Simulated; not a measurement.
Theory: DFT PBE, scalar-relativistic, plane waves, PAW. All cells share a 420 eV cutoff and Γ-centred k meshes spaced at most about 0.3 Å⁻¹ (about 0.25 or finer for metals, 2π included). No spin polarisation.

All energies are static (0 K, no zero-point motion).

Compare these two cells of YSi2, each relaxed at this level.

A.

Space group P4/mmm (No. 123). a = 3.749 Å, b = 3.749 Å, c = 4.531 Å, α = 90.00°, β = 90.00°, γ = 90.00°
```
atom  site  symmetry       x       y       z
   Y    1b     4/mmm  0.0000  0.0000  0.5000
  Si    2f      mmm.  0.5000  0.0000  0.0000
```

B.

Space group P4/nmm:1 (No. 129). a = 4.234 Å, b = 4.234 Å, c = 6.510 Å, α = 90.00°, β = 90.00°, γ = 90.00°
| atom | site | symmetry | x | y | z |
| --- | --- | --- | --- | --- | --- |
| Y | 2c | 4mm | 0.0000 | 0.5000 | 0.6679 |
| Si | 2a | -4m2 | 0.0000 | 0.0000 | 0.0000 |
| Si | 2c | 4mm | 0.0000 | 0.5000 | 0.2098 |

**Question.** Which would you expect to be lower, and how large is the difference?

**Answer.** A is lower, by 82 meV/atom. A has space group P4/mmm (No. 123), 21.2 Å³/atom and no gap on its mesh; B has space group P4/nmm (No. 129), 19.4 Å³/atom and no gap. Counting Si atoms around Y (those within 1.25 times the shortest such distance or 1.15 times the sum of covalent radii, 1.27 where that leaves under three; a plus sign parts nearer from farther groups), A has Y 8 and B has Y 9+1. B holds Si–Si nets (shortest 2.52 Å); in A the shortest Si–Si distance is 2.65 Å, near bonding range too. The lower one is the more open, so pressure narrows the difference. In A, Y has 8 Si at 2.94 Å; Si is surrounded by 4 Si at 2.65 Å and 4 Y at 2.94 Å. In B, Y has 9 Si at 2.98–3.10 Å, 1 Si at 3.53 Å and 4 Y at 3.71 Å; Si on a site of symmetry -4m2 is surrounded by 4 Si at 2.52 Å, 4 Si at 2.99 Å and 4 Y at 3.03 Å; around Si on a site of symmetry 4mm lie 4 Si at 2.52 Å, 5 Y at 2.98–3.10 Å and 1 Y at 3.53 Å. Both come from invented guesses. The lowest form computed isn't among them: it has the AlB2 type, space group P6/mmm (No. 191), 19.2 Å³/atom, is reached from a cell as deposited in COD and lies 169 meV/atom below the best shown.

Cells relaxed within their symmetry can be saddle points. Some types were kept out of the candidates beforehand, so the set may lack a known form.
